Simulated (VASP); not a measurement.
MgO2:

```
Mg O
1.0
     4.82861    0.00000    0.00000
     0.00000    4.82861    0.00000
     0.00000    0.00000    4.82861
Mg O
4 8
Direct
  0.00000 0.00000 0.00000
  0.50000 0.00000 0.50000
  0.50000 0.50000 0.00000
  0.00000 0.50000 0.50000
  0.58942 0.91058 0.08942
  0.91058 0.08942 0.58942
  0.08942 0.58942 0.91058
  0.41058 0.41058 0.41058
  0.58942 0.58942 0.58942
  0.91058 0.41058 0.08942
  0.08942 0.91058 0.41058
  0.41058 0.08942 0.91058
```

The cell is a database's computed one.

```yaml
Program: VASP 6.6.1
Task: relaxation of cell and atoms
Functional: optPBE-vdW
Potentials_or_basis: VASP PAW PBE potentials, release 64 (Mg, O)
Cutoff: 600 eV
k_mesh: 6 × 6 × 6
Occupations: fermi-dirac, width 0.05 eV
Spin: no spin polarisation
```

At the start: pressure 5.7 GPa; volume 9.38 Å³/atom.

**Question.** Where does the relaxation end?

**Answer.** Over 5 steps the energy falls by 6.6 meV/atom and the volume is 9.73 Å³/atom (+3.7 %); space group Pa-3 (No. 205, to 0.05 Å).

The path:
| step | energy change (eV) | largest force (eV/Å) | pressure (GPa) | volume (Å³) |
| --- | --- | --- | --- | --- |
| 1 | 0.0000 | 0.4482 | 5.73 | 112.58 |
| 2 | -0.0182 | 0.6972 | -2.59 | 118.13 |
| 3 | -0.0698 | 0.2175 | 1.03 | 115.48 |
| 4 | -0.0794 | 0.0261 | -0.27 | 116.92 |
| 5 | -0.0796 | 0.0100 | -0.04 | 116.71 |

Final structure:
```xyz
12
Lattice="4.8869 0.0000 0.0000 0.0000 4.8869 0.0000 0.0000 0.0000 4.8869" Properties=species:S:1:pos:R:3 pbc="T T T"
Mg    0.0000    0.0000    0.0000
Mg    2.4435    0.0000    2.4435
Mg    2.4435    2.4435    0.0000
Mg    0.0000    2.4435    2.4435
O     2.8834    4.4469    0.4400
O     4.4469    0.4400    2.8834
O     0.4400    2.8834    4.4469
O     2.0035    2.0035    2.0035
O     2.8834    2.8834    2.8834
O     4.4469    2.0035    0.4400
O     0.4400    4.4469    2.0035
O     2.0035    0.4400    4.4469
```

Caveat: the PAW data sets were made with another functional, which shifts forces and pressure a little.

Time and hardware: the optPBE-vdW cell relaxation behind this (12 atoms in its input) needed 7.3 min (wall time) on one MPI rank of Intel Xeon 6975P-C (Granite Rapids). Launch command: `mpirun -np 1 vasp_std > vasp.out`. The host was shared with other jobs.
